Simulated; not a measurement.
Start of a relaxation, clean slab, lower planes held (MoSe2, R3m (No. 160), (0 0 1) face):

```xyz
12
Lattice="6.5654 0.0000 0.0000 -3.2827 5.6858 0.0000 0.0000 0.0000 19.3416" Properties=species:S:1:pos:R:3 pbc="T T T"
Se    3.2827    1.8953    8.0000
Se    1.6413    4.7381    8.0000
Se    0.0000    1.8953    8.0000
Se   -1.6413    4.7381    8.0000
Mo    1.6413    2.8429    9.6697
Mo    3.2827    0.0000    9.6697
Mo   -1.6413    2.8429    9.6697
Mo    0.0000    0.0000    9.6697
Se    3.2827    1.8953   11.3416
Se    1.6413    4.7381   11.3416
Se    0.0000    1.8953   11.3416
Se   -1.6413    4.7381   11.3416
```

Level of theory: DFT PBE+D3(BJ), scalar-relativistic, plane waves, PAW. Plane waves to 420 eV, a k mesh through Γ of 3×3×1 on the computed 12-atom cell and Gaussian smearing (0.05 eV); no spin polarisation. The cell repeats along c with a dipole correction in the vacuum.

Atoms 1, 2, 3, 4 (counted from 1) are held. The cell is fixed. Force threshold 0.03 eV/Å.

**Question.** Where does it end?

**Answer.** The energy falls by 0.001 eV in 5 steps, to:

```yaml
crystal:
  lattice:
    - [6.56537, 0.00000, 0.00000]
    - [-3.28269, 5.68578, 0.00000]
    - [0.00000, 0.00000, 19.34159]
  atoms:
    - { symbol: Se, position: [0.66667, 0.33333, 0.41362] }
    - { symbol: Se, position: [0.66667, 0.83333, 0.41362] }
    - { symbol: Se, position: [0.16667, 0.33333, 0.41362] }
    - { symbol: Se, position: [0.16667, 0.83333, 0.41362] }
    - { symbol: Mo, position: [0.50000, 0.50000, 0.50022] }
    - { symbol: Mo, position: [0.50000, 0.00000, 0.50022] }
    - { symbol: Mo, position: [0.00000, 0.50000, 0.50022] }
    - { symbol: Mo, position: [0.00000, 0.00000, 0.50022] }
    - { symbol: Se, position: [0.66667, 0.33333, 0.58682] }
    - { symbol: Se, position: [0.66667, 0.83333, 0.58682] }
    - { symbol: Se, position: [0.16667, 0.33333, 0.58682] }
    - { symbol: Se, position: [0.16667, 0.83333, 0.58682] }
```

The reference crystal is a form of MoSe2, which isn't its usual structure.

Wall times: PBE+D3(BJ) relaxation (12 atoms), 35 s on 4 threads of Arm Neoverse V1; PBE+D3(BJ) cell relaxation (3 atoms), 42 s on one thread of Arm Neoverse V2. Launch command of the longer: `dft run input.yaml --threads 1 --pin off --max-ram 2560MiB --backend cpu --events-out ev --progress --plain --runs-dir out`. Each time covers all that its run computed. The hosts were shared with other jobs. The program was a development build.
